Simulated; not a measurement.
RbIO3 under changes of volume

One of the cells (18.460 Å³/atom); the others are scaled copies at fixed shape and fractional positions:

```
I Rb O
1.0
     3.18773    1.84044    2.62211
    -3.18773    1.84044    2.62211
     0.00000   -3.68087    2.62211
I Rb O
1 1 3
Direct
  0.00105 0.00105 0.00105
  0.51564 0.51564 0.51564
  0.60194 0.03653 0.03653
  0.03653 0.03653 0.60194
  0.03653 0.60194 0.03653
```

The cell comes from a database or a generator and needn't be the stable form of this composition.

- Program: an electronic-structure code
- Functional: PBE
- Potentials or basis: built-in PAW
- Cutoff: 420 eV (not typed: the program's choice for these potentials)
- k mesh: 6 × 6 × 6
- Occupations: fermi-dirac, width 0.05 eV
- Spin: no spin polarisation

```tsv
volume (Å³/atom)	energy over the lowest point (meV/atom)	pressure (GPa)	gap on the mesh (eV)	largest force (eV/Å)
17.353	60.36	10.9	2.90	2.918
17.722	38.34	8.3	2.88	2.189
18.091	21.86	6.0	2.86	1.515
18.460	10.26	4.0	2.84	0.893
18.829	?	?	?	?
19.199	0.00	0.6	2.79	0.216
19.568	0.39	-0.9	2.77	0.708
```

Question: What does the run at 18.829 Å³/atom give?

Answer: Energy over the lowest point 3.13 meV/atom; pressure 2.2 GPa; gap on the mesh 2.82 eV; largest force 0.332 eV/Å.

Worked out: A Birch-Murnaghan fit of order 3 (a polynomial in V^(-2/3)) to the other rows has its minimum at 19.34 Å³/atom with B0 = V·E''(V) = 78 GPa and B' = 4.7 at fixed shape and positions, which overstates the stiffness. It gives 3.15 meV/atom at 18.829 Å³/atom, against the run's 3.13, and -dE/dV = 2.2 GPa, against 2.2. A straight line through the other rows of the gap, of slope -1.1 eV per unit of ln V (its deformation potential), gives 2.81 eV, against the run's 2.82.

Energies are extrapolated to zero smearing.

Caveats: spin-orbit coupling is left out, which moves the levels of the heavy elements; forces of over 1 eV/Å show positions far from the minimum, so gaps and moduli don't describe the material at rest (some runs).

A mesh can miss the band edges.

Timing: 7 timed runs behind this (PBE single point; inputs of 5 atoms) needed 4 to 5.5 s of wall time each (median 4.2 s), on 2 threads of Arm Neoverse V1. Launch command: `dft run input.yaml --threads 2 --pin off --max-ram 5120MiB --backend cpu --events-out ev --progress --plain --runs-dir out`. The hosts were shared, so the times are rough. The program was a development build.
